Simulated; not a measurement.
# VO2 (Paramontroseite): field gradients as cell or settings change, part 2 of 4

More tests of how the quadrupolar parameters of VO2 (Paramontroseite) respond to changes of cell, atoms or settings. The cell is a structure deposited in the COD. Planned: denser k-mesh and wider smearing, since the run found no gap; ions relaxed at fixed cell; a check of kind with precision; functional r2SCAN at the relaxed positions.

DFT, PBE, plane-wave PAW, default files, scalar-relativistic, frozen cores, as far as a step names no other. The steps go on from the part before.

## Step 3: Ions relaxed at fixed cell

input.yaml reads:

```yaml
crystal:
  lattice:
    - [9.39, 0.0, 0.0]
    - [0.0, 2.93, 0.0]
    - [0.0, 0.0, 4.89]
  atoms:
    - { symbol: V, position: [0.143, 0.25, 0.088], spin: 1.0 }
    - { symbol: V, position: [0.857, 0.75, 0.912], spin: 1.0 }
    - { symbol: V, position: [0.357, 0.75, 0.588], spin: 1.0 }
    - { symbol: V, position: [0.643, 0.25, 0.412], spin: 1.0 }
    - { symbol: O, position: [0.765, 0.25, 0.106] }
    - { symbol: O, position: [0.235, 0.75, 0.894] }
    - { symbol: O, position: [0.735, 0.75, 0.606] }
    - { symbol: O, position: [0.265, 0.25, 0.394] }
    - { symbol: O, position: [0.987, 0.25, 0.773] }
    - { symbol: O, position: [0.013, 0.75, 0.227] }
    - { symbol: O, position: [0.513, 0.75, 0.273] }
    - { symbol: O, position: [0.487, 0.25, 0.727] }
magnetization:
  spin_polarized: true
kpoints:
  mp_grid: { grid: [4, 12, 8] }
scf:
  occupations: { method: fermi_dirac, width: 0.05 }
hamiltonian:
  xc: pbe
  pseudopotentials: { kind: paw, frozen_core: stored }
output:
  forces: true
  stress: true
  populations: true
  efg: { quadrupole_moments_barn: { V: -0.052, O: -0.02558 } }
relax:
  f_tol: 0.02
  max_steps: 60
```

Run with:

```sh
dft run input.yaml --threads 4 --pin off --max-ram 8192MiB --backend cpu --events-out ev --progress --plain --runs-dir out
```

Standard output:

```text
Warning: output.stress: scf.convergence.dr2_threshold = 1e-7 eV (the SCF's general default) is looser than the 1.2e-9 eV advised for a printed stress (1e-10 eV for each atom of the cell: 12). What an SCF threshold leaves in a stress goes as its square root, and in the free energy as the threshold itself, and one threshold admits the most on a small cell: of the crystals measured, under no hybrid functional and no lock of the moments, on runs that ended without the residual-converged pass, on stresses that held no estimate of that error, the worst erred by over 100 MPa in a component at 1e-7 eV an atom and by under 5 at 1e-10. Every solve of this run answers to scf.convergence.dr2_threshold, and the tensor of one is reported: a single SCF on the reported geometry and on this run's grids (its basis.xc_grid and basis.ecutrho_ratio typed), with scf.convergence.dr2_threshold at 1.2e-9 eV or tighter, prints it and tightens no other solve. Else set scf.convergence.dr2_threshold to 1.2e-9 eV or tighter. The threshold is an SCF's pass mark: one that does not reach it within its budget of iterations ends unconverged, or closes short of it on a stop that the run arms, and scf.convergence.dr2_threshold's page says what that costs each kind of run
Warning: RAYON_NUM_THREADS=4 ignored (pool sized by the plan → 4); use --threads N
Engine: dft, x86_64-unknown-linux-gnu
Pseudopotentials: kind: paw
Pseudopotential: V, paw, valence charge 13, recommended cutoff 420 eV (normal), V.paw
Pseudopotential: O, paw, valence charge 6, recommended cutoff 420 eV (normal), O.paw
Functional definition: PBE
  parameter kappa = 0.804
  parameter beta = 0.06672455060314922
  exchange = pbe_x(kappa = kappa, mu = beta*pi^2/3)
  correlation = pbe_c(beta = beta)
Crystal: 12 atoms, lattice volume = 134.537 Å³
Basis set: ecut = 420 eV, 2607 PW (Γ), exchange–correlation on 128×40×72 points (8 copies of the dense FFT grid, shifted against one another)
Bands: 64, of which v1, the nominal top of the filled ones, is band 50 counted from 1 (49 counted from 0)
Symmetry: 8 space group operations
Space group: Pnma (ITA 62), of the structure as read, at distance tolerance 5.1e-5 Å
Magnetic group: BNS 62.441 (UNI 539), of the structure as read, at distance tolerance 5.1e-5 Å
k-points: 105 of 384
Non-local potential: V, projectors of the file, l = 0: 3, l = 1: 2, l = 2: 3, l = 3: 1
Non-local potential: O, projectors of the file, l = 0: 2, l = 1: 2, l = 2: 1
PAW form: soft (Blöchl's): semilocal exchange-correlation on the pseudo side does not see the compensation charge
PAW one-centre angular grid: V, 590 points (default); XC on 64 Gauss nodes
PAW one-centre angular grid: O, 110 points (default); XC on 64 Gauss nodes
Initial density: superposition of atomic densities (chi_scale 0.1, normalization cell, long waves kept (reshape's long-wave potential 0.04 eV rms))
Starting moments: Σ|m| = 4 μB on 4 of 12 sites
Initial wavefunctions: pseudopotential atomic-orbital guess
Functional: x = pbe(κ = 0.804, μ = 0.2195149727645171), c = pbe(β = 0.06672455060314922)
SCF iter   1: F=—  HF=-16196.286195 eV  |F-HF|=—  |Δ(HF+E_count)|=         —  Δρ=3.18e-2 (↑3.18e-2 ↓2.74e-2)  dr2=4.22e0  dr2_m=2.17e-1  M=3.999 μB ∫|m|=4.484 μB  β_m=0.30  ethr=3.10e-3  ⟨swp⟩=5.8  Hψ=45410  notcnv=0
Mixer restart at iter 1: flushing history
preconditioner: auto → Kerker (q_TF=auto, 2.597 Å⁻¹)  [metal: Δε(μ)=0.004 eV  Ē_g=8.961 eV  σ=0.050 eV  W_gap=0.02  n_scr=44 (ndim 8)  ℏωp=26.4 eV  f_vac=0.007  D(μ)=7.42/eV (n_scr^D=70)]
spin=Collinear: Kerker preconditioning applied to the charge; magnetization (m = ρ↑ − ρ↓) channel mixes plain (no charge-response kernel on spin).
SCF iter   2: F=—  HF=-16196.154242 eV  |F-HF|=—  |Δ(HF+E_count)|=   1.32e-1  Δρ=2.30e-2 (↑2.30e-2 ↓1.95e-2)  dr2=2.44e0  dr2_m=1.25e-1  M=4.000 μB ∫|m|=4.578 μB  β_m=0.63  ethr=3.10e-3  ⟨swp⟩=2.0  Hψ=17514  notcnv=0  defer=365
SCF iter   3: F=—  HF=-16196.024365 eV  |F-HF|=—  |Δ(HF+E_count)|=   1.30e-1  Δρ=1.18e-2 (↑1.18e-2 ↓1.05e-2)  dr2=9.91e-1  dr2_m=1.13e-2  M=4.000 μB ∫|m|=4.882 μB  β_m=0.63  ethr=2.44e-3  ⟨swp⟩=2.0  Hψ=21227  notcnv=0  defer=365
SCF iter   4: F=—  HF=-16195.785509 eV  |F-HF|=—  |Δ(HF+E_count)|=   2.39e-1  Δρ=4.91e-3 (↑4.91e-3 ↓4.85e-3)  dr2=1.35e-1  dr2_m=2.07e-3  M=4.000 μB ∫|m|=5.066 μB  β_m=0.81  ethr=9.91e-4  ⟨swp⟩=2.5  Hψ=23007  notcnv=0  defer=397
SCF iter   5: F=—  HF=-16195.853839 eV  |F-HF|=—  |Δ(HF+E_count)|=         —  Δρ=2.58e-3 (↑2.58e-3 ↓2.22e-3)  dr2=3.05e-2  dr2_m=2.24e-4  M=4.000 μB ∫|m|=5.113 μB  β_m=0.81  ethr=1.35e-4  ⟨swp⟩=2.4  Hψ=25076  notcnv=0  defer=415
SCF iter   6: F=—  HF=-16195.870204 eV  |F-HF|=—  |Δ(HF+E_count)|=   1.64e-2  Δρ=8.90e-4 (↑8.62e-4 ↓8.90e-4)  dr2=5.87e-3  dr2_m=7.72e-5  M=4.000 μB ∫|m|=5.120 μB  β_m=0.91  ethr=3.05e-5  ⟨swp⟩=2.3  Hψ=22301  notcnv=0  defer=421
SCF iter   7: F=—  HF=-16195.874145 eV  |F-HF|=—  |Δ(HF+E_count)|=   3.94e-3  Δρ=4.03e-4 (↑3.42e-4 ↓4.03e-4)  dr2=9.92e-4  dr2_m=2.14e-5  M=4.000 μB ∫|m|=5.117 μB  β_m=0.95  ethr=5.87e-6  ⟨swp⟩=2.0  Hψ=18711  notcnv=0  defer=421
SCF iter   8: F=—  HF=-16195.874648 eV  |F-HF|=—  |Δ(HF+E_count)|=   5.03e-4  Δρ=2.37e-4 (↑2.37e-4 ↓1.26e-4)  dr2=1.58e-4  dr2_m=5.98e-6  M=4.000 μB ∫|m|=5.109 μB  β_m=0.94  ethr=9.92e-7  ⟨swp⟩=2.0  Hψ=20009  notcnv=0  defer=421
SCF iter   9: F=—  HF=-16195.874730 eV  |F-HF|=—  |Δ(HF+E_count)|=   8.23e-5  Δρ=5.10e-5 (↑5.10e-5 ↓5.04e-5)  dr2=2.70e-5  dr2_m=1.97e-7  M=4.000 μB ∫|m|=5.108 μB  β_m=0.97  ethr=1.58e-7  ⟨swp⟩=2.1  Hψ=19771  notcnv=0  defer=421
SCF iter  10: F=—  HF=-16195.874734 eV  |F-HF|=—  |Δ(HF+E_count)|=   4.08e-6  Δρ=3.72e-5 (↑3.72e-5 ↓2.91e-5)  dr2=1.19e-5  dr2_m=6.35e-8  M=4.000 μB ∫|m|=5.107 μB  β_m=0.98  ethr=2.70e-8  ⟨swp⟩=2.0  Hψ=18261  notcnv=0  defer=421
SCF iter  11: F=-16195.874732 eV  HF=-16195.874734 eV  |F-HF|=1.46e-6  |Δ(HF+E_count)|=   8.62e-7  Δρ=1.36e-5 (↑1.36e-5 ↓1.20e-5)  dr2=1.79e-6  dr2_m=6.54e-9  M=4.000 μB ∫|m|=5.107 μB  ethr=1.00e-8  ⟨swp⟩=3.0  Hψ=30487  notcnv=0
SCF 1 converged in 11 iterations: F = -16195.874732 eV  dr2 = 1.79e-6
relax step   1: F+E_penalty+E_count = -16195.87473212 eV  Δ(F+E_penalty+E_count) = +0.000e0 eV  max|allowed force component| = 2.520e0 eV/Å  Δτ_max = 0.0000 Å  (11 SCF iters, dr2 threshold 1.00e-5 eV, accepted)
[... from here on, the SCF cycles and remarks between the steps are left out ...]
relax step   2: F+E_penalty+E_count = -16196.68719123 eV  Δ(F+E_penalty+E_count) = -8.125e-1 eV  max|allowed force component| = 1.308e0 eV/Å  Δτ_max = 0.1080 Å  (9 SCF iters, dr2 threshold 1.00e-4 eV, accepted)
relax step   3: F+E_penalty+E_count = -16196.94059595 eV  Δ(F+E_penalty+E_count) = -2.534e-1 eV  max|allowed force component| = 2.782e-1 eV/Å  Δτ_max = 0.0812 Å  (8 SCF iters, dr2 threshold 1.00e-4 eV, accepted)
relax step   4: F+E_penalty+E_count = -16196.96595004 eV  Δ(F+E_penalty+E_count) = -2.535e-2 eV  max|allowed force component| = 1.991e-1 eV/Å  Δτ_max = 0.0355 Å  (8 SCF iters, dr2 threshold 4.84e-6 eV, accepted)
relax step   5: F+E_penalty+E_count = -16196.98128163 eV  Δ(F+E_penalty+E_count) = -1.533e-2 eV  max|allowed force component| = 1.131e-1 eV/Å  Δτ_max = 0.0384 Å  (8 SCF iters, dr2 threshold 2.48e-6 eV, accepted)
relax step   6: F+E_penalty+E_count = -16196.98496812 eV  Δ(F+E_penalty+E_count) = -3.686e-3 eV  max|allowed force component| = 5.970e-2 eV/Å  Δτ_max = 0.0126 Å  (6 SCF iters, dr2 threshold 4.12e-6 eV, accepted)
relax step   7: F+E_penalty+E_count = -16196.98541282 eV  Δ(F+E_penalty+E_count) = -4.447e-4 eV  max|allowed force component| = 2.060e-3 eV/Å  Δτ_max = 0.0034 Å  (5 SCF iters, dr2 threshold 9.94e-7 eV, accepted)
relax step   8: F+E_penalty+E_count = -16196.98541283 eV  Δ(F+E_penalty+E_count) = -8.502e-9 eV  max|allowed force component| = 2.054e-3 eV/Å  Δτ_max = 0.0000 Å  (2 SCF iters, accepted)
NSCF: frozen V_eff on 105 k-points
the search or the solves at the SCF's close seem to have found levels that the self-consistency loop had missed (the run counts 1). By its estimate they hold under 1e-12 electrons; where the run keeps them, the occupations were computed again with them
SCF converged after 2 iterations
Magnetization: 4.0000 μB (52.0000 up, 48.0000 down)
Absolute magnetization: 4.9350 μB (∫|ρ↑−ρ↓|, with the PAW one-centre terms)
Spin contamination: 0.0786 ħ² per cell (⟨S²⟩ above its minimum at these occupations)
Per-site moments (μB) at R_I (Å): [(0.8139341450268281, 0.7584922575460347), (0.8139341450268276, 0.7584922575460344), (0.8139341450268277, 0.7584922575460348), (0.8139341450268285, 0.7584922575460349), (-0.0688599160838551, 0.7584922575460349), (-0.06885991608385526, 0.7584922575460348), (-0.06885991608385489, 0.7584922575460344), (-0.06885991608385512, 0.7584922575460347), (-0.034546455624382855, 0.7769021623934296), (-0.034546455624382834, 0.7769021623934296), (-0.03454645562438274, 0.7769021623934296), (-0.03454645562438284, 0.7769021623934295)]
Free energy (F): -16196.985413 eV
Harris-Foulkes:  -16196.985413 eV  (|F-HF|=1.26e-8)
Internal energy: -16196.927536 eV  (E = F + TS)
E sigma→0 (E₀):  -16196.956475 eV
Entropy (-TS):   -0.057877 eV (-4.823 meV/atom)
Fermi energy:    9.076248 eV
--- Per-component energies (eV) ---
  E_band       = -1082.372877
  E_kinetic    = 2733.228784
  E_local      = -8708.040239  (includes V_loc(G=0)·N_el)
  E_nonlocal   = 186.297604
  E_hartree    = 3586.254393
  E_xc         = -1108.544950
  E_vxc        = -1409.828361  (∫ρ·V_xc dr)
  E_paw        = -5703.537570  (= ΣΔE_a)
  E_vpaw       = -1056.560945  (= ΣTr[D̂ρ^β])
  E_aug_tail   = 0.020449  (compensation charges beyond the density's cutoff)
  E_ewald      = -7182.606007
  E_smearing   = -0.057877  (= −TS)
  E_closure    = -0.000000  (closes the sum)
  Σ components = -16196.985413   (vs F -16196.985413, Δ=0.00e0)
--- Forces (eV/Å), atoms counted from 1 ---
  atom   1  V     -0.00127655     0.00000000     0.00100376
  atom   2  V      0.00127655     0.00000000    -0.00100376
  atom   3  V      0.00127655     0.00000000     0.00100376
  atom   4  V     -0.00127655     0.00000000    -0.00100376
  atom   5  O     -0.00058956     0.00000000    -0.00075720
  atom   6  O      0.00058956     0.00000000     0.00075720
  atom   7  O      0.00058956     0.00000000    -0.00075720
  atom   8  O     -0.00058956     0.00000000     0.00075720
  atom   9  O     -0.00205364     0.00000000     0.00083067
  atom  10  O      0.00205364     0.00000000    -0.00083067
  atom  11  O      0.00205364     0.00000000     0.00083067
  atom  12  O     -0.00205364     0.00000000    -0.00083067
  max |Σ_I F_I| component: 8.67e-19 eV/Å
--- Stress (GPa, compression-positive) ---
       -0.917241       0.000000       0.000000
        0.000000      -7.266424       0.000000
        0.000000       0.000000      -0.951588
  P = ⅓ Tr σ = -3.0451 GPa (-30.451 kbar)
--- PAW observables at the nuclei: V_zz in 10²¹ V/m², potentials from the cell's mean, atoms counted from 1 ---
  atom   1  V  V_zz =    +2.675829   η = 0.1735   by run symmetry: allowed   C_q = -3.3645 MHz
            electrostatic potential = -2688.351825 V   contact ρ = 66008.376563 e/Å³   contact ρ_s (e/Å³): all electrons -0.630986, valence +1.212865
  atom   2  V  V_zz =    +2.675829   η = 0.1735   by run symmetry: allowed   C_q = -3.3645 MHz
            electrostatic potential = -2688.351825 V   contact ρ = 66008.376563 e/Å³   contact ρ_s (e/Å³): all electrons -0.630986, valence +1.212865
  atom   3  V  V_zz =    +2.675829   η = 0.1735   by run symmetry: allowed   C_q = -3.3645 MHz
            electrostatic potential = -2688.351825 V   contact ρ = 66008.376563 e/Å³   contact ρ_s (e/Å³): all electrons -0.630986, valence +1.212865
  atom   4  V  V_zz =    +2.675829   η = 0.1735   by run symmetry: allowed   C_q = -3.3645 MHz
            electrostatic potential = -2688.351825 V   contact ρ = 66008.376563 e/Å³   contact ρ_s (e/Å³): all electrons -0.630986, valence +1.212865
  atom   5  O  V_zz =    -2.364867   η = 0.1604   by run symmetry: allowed   C_q = +1.4627 MHz
            electrostatic potential = -622.637087 V   contact ρ = 2157.839080 e/Å³   contact ρ_s (e/Å³): all electrons -0.102530, valence -0.219806
  atom   6  O  V_zz =    -2.364867   η = 0.1604   by run symmetry: allowed   C_q = +1.4627 MHz
            electrostatic potential = -622.637087 V   contact ρ = 2157.839080 e/Å³   contact ρ_s (e/Å³): all electrons -0.102530, valence -0.219806
  atom   7  O  V_zz =    -2.364867   η = 0.1604   by run symmetry: allowed   C_q = +1.4627 MHz
            electrostatic potential = -622.637087 V   contact ρ = 2157.839080 e/Å³   contact ρ_s (e/Å³): all electrons -0.102530, valence -0.219806
  atom   8  O  V_zz =    -2.364867   η = 0.1604   by run symmetry: allowed   C_q = +1.4627 MHz
            electrostatic potential = -622.637087 V   contact ρ = 2157.839080 e/Å³   contact ρ_s (e/Å³): all electrons -0.102530, valence -0.219806
  atom   9  O  V_zz =    -1.286012   η = 0.7168   by run symmetry: allowed   C_q = +0.7954 MHz
            electrostatic potential = -622.886288 V   contact ρ = 2158.744623 e/Å³   contact ρ_s (e/Å³): all electrons -0.027792, valence -0.086582
  atom  10  O  V_zz =    -1.286012   η = 0.7168   by run symmetry: allowed   C_q = +0.7954 MHz
            electrostatic potential = -622.886288 V   contact ρ = 2158.744623 e/Å³   contact ρ_s (e/Å³): all electrons -0.027792, valence -0.086582
  atom  11  O  V_zz =    -1.286012   η = 0.7168   by run symmetry: allowed   C_q = +0.7954 MHz
            electrostatic potential = -622.886288 V   contact ρ = 2158.744623 e/Å³   contact ρ_s (e/Å³): all electrons -0.027792, valence -0.086582
  atom  12  O  V_zz =    -1.286012   η = 0.7168   by run symmetry: allowed   C_q = +0.7954 MHz
            electrostatic potential = -622.886288 V   contact ρ = 2158.744623 e/Å³   contact ρ_s (e/Å³): all electrons -0.027792, valence -0.086582
--- Band table (eV; the first three rows and the last of 210) ---
  k-point 0 ↑: bands = ["-57.0001", "-56.9957", "-56.9879", "-56.9834", "-30.9005", "-30.8677", "-30.8438", "-30.8231", "-30.8101", "-30.7734", "-30.7640", "-30.7456", "-30.7394", "-30.7286", "-30.7178", "-30.7071", "-10.8315", "-10.2200", "-10.1094", "-9.6223", "-9.2997", "-9.1250", "-9.0617", "-8.9945", "1.7918", "2.3456", "2.4079", "2.5512", "3.1557", "3.2747", "3.3377", "3.4550", "3.4892", "3.7010", "3.7942", "3.9697", "4.6411", "5.0771", "5.2323", "5.2640", "5.5178", "5.7134", "6.0216", "6.1549", "6.2080", "6.9286", "6.9453", "6.9647", "8.4437", "8.4667", "8.8701", "8.8805", "9.1693", "9.1887", "9.2776", "9.4685", "9.6977", "9.7900", "10.2281", "10.6153", "11.2074", "12.0294", "12.5281", "12.7288"]
[... 3 lines left out ...]
--- Relaxed structure (8 steps of the walk, 8 accepted, 0 SCFs on fresh bases) ---
  F+E_penalty+E_count = -16196.98541283 eV   max|allowed force component| = 2.054e-3 eV/Å
  atoms:
    - { symbol: V, position: [0.13909730740886578, 0.25, 0.07677555227637128] }
    - { symbol: V, position: [0.8609026925911343, 0.75, 0.9232244477236288] }
    - { symbol: V, position: [0.3609026925911343, 0.75, 0.5767755522763712] }
    - { symbol: V, position: [0.6390973074088658, 0.25, 0.42322444772362866] }
    - { symbol: O, position: [0.7702608775449957, 0.25, 0.1440126076311978] }
    - { symbol: O, position: [0.22973912245500455, 0.75, 0.8559873923688023] }
    - { symbol: O, position: [0.7297391224550045, 0.75, 0.6440126076311978] }
    - { symbol: O, position: [0.2702608775449955, 0.25, 0.3559873923688022] }
    - { symbol: O, position: [0.9690037500986365, 0.25, 0.798731331150353] }
    - { symbol: O, position: [0.03099624990136367, 0.75, 0.20126866884964703] }
    - { symbol: O, position: [0.5309962499013637, 0.75, 0.298731331150353] }
    - { symbol: O, position: [0.4690037500986364, 0.25, 0.7012686688496469] }
--- Löwdin populations: 12 sites ---
  site symbol       q [e]    m [muB]
     0      V     11.6426     1.1228
     1      V     11.6426     1.1228
     2      V     11.6426     1.1228
     3      V     11.6426     1.1228
     4      O      6.6538    -0.0885
     5      O      6.6538    -0.0885
     6      O      6.6538    -0.0885
     7      O      6.6538    -0.0885
     8      O      6.6185    -0.0430
     9      O      6.6185    -0.0430
    10      O      6.6185    -0.0430
    11      O      6.6185    -0.0430
  spilling = 0.003400 (of n_electrons = 100.000000)
```

Wall time 61 s (4 threads of AMD EPYC 9R45 (Zen 5), shared host); peak memory 1.8 GiB.

The steps of the relaxation:

```csv
step,energy change (eV),largest force component (eV/Å)
1,0.0000,2.520
2,-0.8125,1.308
3,-1.0659,0.278
4,-1.0912,0.199
5,-1.1066,0.113
6,-1.1102,0.060
7,-1.1107,0.002
8,-1.1107,0.002
```

Largest displacement: 0.211 Å (atom 12 and its like, O); mean 0.156 Å.

The run ends with no gap over 0.1 eV on the mesh, largest force 0.002 eV/Å, pressure -3.0 GPa, net moment 4.00 μB.

Against step 1 (V_zz in 10²¹ V/m²):

```csv
site,atoms,"V_zz, step 1","V_zz, step 3","η, step 1","η, step 3","m, step 1 (μB)","m, step 3 (μB)"
V,"1, 2, 3, …",0.93,2.68,0.22,0.17,0.84,0.81
O5,"5, 6, 7, …",-2.41,-2.36,0.52,0.16,-0.07,-0.07
O9,"9, 10, 11, …",-0.90,-1.29,0.40,0.72,-0.06,-0.03
```

Site by site (atoms counted from 1):

| site | atoms | first shell | V_zz (10²¹ V/m²) | η | C_Q (MHz) | m (μB) | B_c (T) |
| --- | --- | --- | --- | --- | --- | --- | --- |
| V | 1, 2, 3, 4 | 6 O at 1.84–2.10 Å | 2.68 | 0.17 | -3.36 (⁵¹V) | 0.81 | -4.9 |
| O5 | 5, 6, 7, 8 | 3 V at 1.84–2.01 Å | -2.36 | 0.16 | 1.46 (¹⁷O) | -0.07 | -0.8 |
| O9 | 9, 10, 11, 12 | 3 V at 1.88–2.10 Å | -1.29 | 0.72 | 0.795 (¹⁷O) | -0.03 | -0.2 |

Direction of the V_zz axis (Cartesian unit vector):

```csv
site,atom,x,y,z
V,1,-0.44,0.00,0.90
O5,5,0.70,0.00,0.72
O9,9,0.55,0.00,0.84
```

The sizes of the gradients above 0.15 moved by 44 % in the median, over a factor of two at the site that moves most (small gradients counted from 0.15; V, 0.93 to 2.68). With rigid cores the core electrons don't respond to the crystal's field.

(Continued in part 3 of 4.)
